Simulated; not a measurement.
MnTlF3: course of a relaxation

Level of theory: DFT PBE, scalar-relativistic, plane waves, PAW. Settings: 420 eV cutoff, 6×6×6 k-mesh, Gaussian smearing of 0.02 eV, collinear spin.

What was changed in MnTlCl3: Cl → F on all its sites, cell and atoms relaxed.

Spin-orbit coupling is left out, which matters for the bands and energies of heavy elements.

Command:

```bash
dft run input.yaml --threads 1 --pin off --max-ram 2560MiB --backend cpu --events-out ev --progress --plain --runs-dir out
```

Input:

```yaml
crystal:
  lattice:
    - [4.2878861111, 0.0, 0.0]
    - [0.0, 4.2878861111, 0.0]
    - [0.0, 0.0, 4.2878861111]
  atoms:
    - { symbol: Mn, position: [0.5, 0.5, 0.5], spin: 4.63 }
    - { symbol: Tl, position: [0.0, 0.0, 0.0] }
    - { symbol: F, position: [0.0, 0.5, 0.5] }
    - { symbol: F, position: [0.5, 0.5, 0.0] }
    - { symbol: F, position: [0.5, 0.0, 0.5] }
basis:
  ecutwfc: 420
kpoints:
  mp_grid: { grid: [6, 6, 6] }
hamiltonian:
  xc: pbe
scf:
  occupations: { method: gaussian, width: 0.02 }
output:
  forces: true
  stress: true
  eigenvalues: true
  populations: true
magnetization:
  spin_polarized: true
relax:
  adjacent_minimum: "off"
  f_tol: 0.01
  max_steps: 60
  cell: { stress_tol: 0.1 }
```

F is the free energy. Steps run on the plane waves of an earlier cell, but the last one, and at times one on the way, on a freshly chosen basis, so a repeated geometry can differ a little in energy.

Steps:

| step | F − F(1) (eV) | largest force component (eV/Å) | V (Å³/atom) | P (GPa) |
| --- | --- | --- | --- | --- |
| 1 | 0.0000 | 0.000 | 15.767 | 0.79 |
| 2 | 0.0000 | 0.000 | 15.907 | 0.15 |
| 3 | 0.0005 | 0.000 | 15.941 | 0.00 |
| 4 | -0.0025 | 0.000 | 15.941 | 0.07 |

Relaxed structure:

```
CELL_PARAMETERS angstrom
4.30356 0.00000 0.00000
0.00000 4.30356 0.00000
0.00000 0.00000 4.30356
ATOMIC_POSITIONS crystal
Mn 0.50000 0.50000 0.50000
Tl 0.00000 0.00000 0.00000
F 0.00000 0.50000 0.50000
F 0.50000 0.50000 0.00000
F 0.50000 0.00000 0.50000
```

It takes space group Pm-3m (No. 221, cubic). Conventional cell: a = 4.304 Å, b = 4.304 Å, c = 4.304 Å, α = 90.00°, β = 90.00°, γ = 90.00°. Around Mn (site symmetry m-3m) lie 6 F at 2.15 Å. Tl (site symmetry m-3m) is surrounded by 12 F at 3.04 Å. F (site symmetry 4/mmm) is surrounded by 2 Mn at 2.15 Å.

The run converged. Time: 7.9 s on 1 thread of AMD EPYC 9B45 (Zen 5) (shared host), peak memory 0.49 GiB.